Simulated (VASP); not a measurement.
# VASP 6.6.1 run: ZnCl2

INCAR

```
ALGO = Damped
LREAL = .FALSE.
ISMEAR = -1
NSW = 0
LASPH = .TRUE.
TIME = 0.5
NBANDS = 20
LMAXMIX = 4
GGA = PE
PREC = Accurate
ISIF = 2
IBRION = -1
NELM = 50
ENCUT = 520
SIGMA = 0.02
LCHARG = .FALSE.
EDIFF = 1E-7
LWAVE = .FALSE.
```

KPOINTS

```
KPOINTS created by Atomic Simulation Environment
0
Gamma
8 8 8
0 0 0
```

POSCAR

```
Zn Cl
 1.0000000000000000
     1.7368721530651425    1.0027836051201255    5.8722851096999999
    -1.7368721530651425    1.0027836051201255    5.8722851096999999
     0.0000000000000000   -2.0055672102402498    5.8722851096999999
 Zn  Cl
   1   2
Cartesian
  0.0000000000000000 -0.0000000000000000  0.0000000000000000
 -0.0000000000000000  0.0000000000000003  4.4853086439910266
  0.0000000000000001  0.0000000000000012 13.1315466851089759
```

The recommended PBE PAW datasets give the neutral cell 26 valence electrons.

Command

```
mpirun -np 1 vasp_std
```

**Question.** Predict the outcome of this run.

**Answer.** It converged. Results: gap between bands v and c on the k mesh 4.36 eV; least direct gap on the k mesh 4.46 eV; pressure 4.5 GPa; largest force 0.14 eV/Å. Band v is the last that the valence electrons fill when counted band by band, and c is the next.

OSZICAR

```
N       E                     dE             d eps       ncg     rms           ort
DAV:   1     0.290318142925E+03    0.29032E+03   -0.11886E+04  1300   0.158E+03
DAV:   2     0.641713761843E+02   -0.22615E+03   -0.21586E+03  1300   0.387E+02
DAV:   3     0.541536339594E+01   -0.58756E+02   -0.56047E+02  1300   0.183E+02
DAV:   4    -0.607248293241E+01   -0.11488E+02   -0.11282E+02  1300   0.861E+01
DAV:   5    -0.801634273070E+01   -0.19439E+01   -0.19180E+01  1300   0.337E+01
SDA:   6    -0.710230774152E+01    0.91403E+00   -0.13462E+01  1300   0.269E+01   0.000E+00
DMP:   7    -0.768424702080E+01   -0.58194E+00   -0.37565E+00  1300   0.877E+00  -0.378E+00
DMP:   8    -0.785465000909E+01   -0.17040E+00   -0.80377E-01  1300   0.188E+00  -0.806E-01
DMP:   9    -0.789797886742E+01   -0.43329E-01   -0.39241E-01  1300   0.755E-01   0.888E-02
DMP:  10    -0.791078261856E+01   -0.12804E-01   -0.16080E-01  1300   0.416E-01  -0.282E-01
DMP:  11    -0.791998810610E+01   -0.92055E-02   -0.31019E-02  1300   0.471E-02   0.448E-02
DMP:  12    -0.792126340416E+01   -0.12753E-02   -0.16708E-02  1300   0.371E-02  -0.111E-02
DMP:  13    -0.792199380078E+01   -0.73040E-03   -0.45460E-03  1300   0.106E-02  -0.439E-03
DMP:  14    -0.792224129997E+01   -0.24750E-03   -0.11370E-03  1300   0.203E-03   0.721E-04
DMP:  15    -0.792228327359E+01   -0.41974E-04   -0.70724E-04  1300   0.161E-03  -0.576E-04
DMP:  16    -0.792231650367E+01   -0.33230E-04   -0.68999E-05  1300   0.162E-04  -0.727E-05
DMP:  17    -0.792231889621E+01   -0.23925E-05   -0.66725E-05  1300   0.144E-04  -0.306E-05
DMP:  18    -0.792232171680E+01   -0.28206E-05   -0.17074E-05  1300   0.408E-05  -0.200E-05
DMP:  19    -0.792232283814E+01   -0.11213E-05   -0.49640E-06  1300   0.931E-06   0.185E-06
DMP:  20    -0.792232311903E+01   -0.28089E-06   -0.29422E-06  1300   0.626E-06  -0.112E-06
DMP:  21    -0.792232319640E+01   -0.77371E-07   -0.39113E-07  1300   0.781E-07   0.431E-09
   1 F= -.79223232E+01 E0= -.79223232E+01  d E =-.249528E-11
```

On sound settings PBE gives a gap of 4.36 eV on its mesh and a pressure of 4.5 GPa for the intended cell.

Run time: the VASP run behind this (3 atoms in its input) took 3.6 min of wall time on one MPI rank of Intel Xeon Platinum 8488C. The host was shared, so the time is rough.
